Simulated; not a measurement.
**Response of ThS to small distortions**

```
CELL_PARAMETERS angstrom
0.00000 2.84100 2.84100
2.84100 0.00000 2.84100
2.84100 2.84100 0.00000
ATOMIC_POSITIONS crystal
Th 0.00000 0.00000 0.00000
S 0.50000 0.50000 0.50000
```

Atom numbers follow the list: Th1, S2.

The cell is COD entry 9008744, as deposited and not checked against the literature; nothing was relaxed.

No spin–orbit coupling, which matters for the heavy atoms here.

Level of theory: DFT, PBE, all-electron PAW with datasets made for the crystal, scalar-relativistic.

Numerical set-up: a Γ-centred 7×7×7 k mesh, Fermi–Dirac smearing of 0.03 eV, cutoff 300 eV (chosen by the program for this cell), no spin polarisation.

The unchanged cell is at 2.11 GPa.

In a metal, stresses and small energies carry noise from the k mesh.

x, y and z are the Cartesian axes of the cell as listed; fractional coordinates follow a strain, and an engineering shear is twice the off-diagonal strain component.

(1) With this change (equal xy, yz and zx engineering shear strains of +3 %), what becomes of the energy and stress?

(2) With this change (z strained by -1.5 % at fixed volume), what becomes of the energy and stress?

(3) With this change (atom 2 (S) moved by (0.0289, 0.0289, 0.0289) Å), what becomes of the energy and stress and forces?

(4) What force constant does this one finite step give for S2 along its displacement (all its periodic images move with it)?

## Answers

(1) Energy change +4 meV/atom; stress change (xx, yy, zz, yz, xz, xy) 0.06, 0.06, 0.06, -0.67, -0.67, -0.67 GPa, compression positive.

(2) Energy change +6 meV/atom; stress change (xx, yy, zz, yz, xz, xy) -1.94, -1.94, 4.31, 0.00, 0.00, 0.00 GPa, compression positive.

(3) Energy change +5 meV/atom; stress change (xx, yy, zz, yz, xz, xy) 0.12, 0.12, 0.12, -0.03, -0.03, -0.03 GPa, compression positive; change of the force on S2 (-0.250, -0.250, -0.250) eV/Å.

(4) k = −ΔF·u/|u|² = 8.68 eV/Å², so the force pulls the atom back.

Time and hardware: 4 timed runs behind this (inputs of 2 atoms) took 5.4 to 9.8 s of wall time each, on one thread of AMD EPYC 9R45 (Zen 5) or Intel Xeon 6975P-C (Granite Rapids). Launch command: `dft run input.yaml --threads 1 --pin off --max-ram 2048MiB --backend cpu --events-out ev --progress --plain --runs-dir out`. The hosts were shared, so the times are rough. The program was a development build.
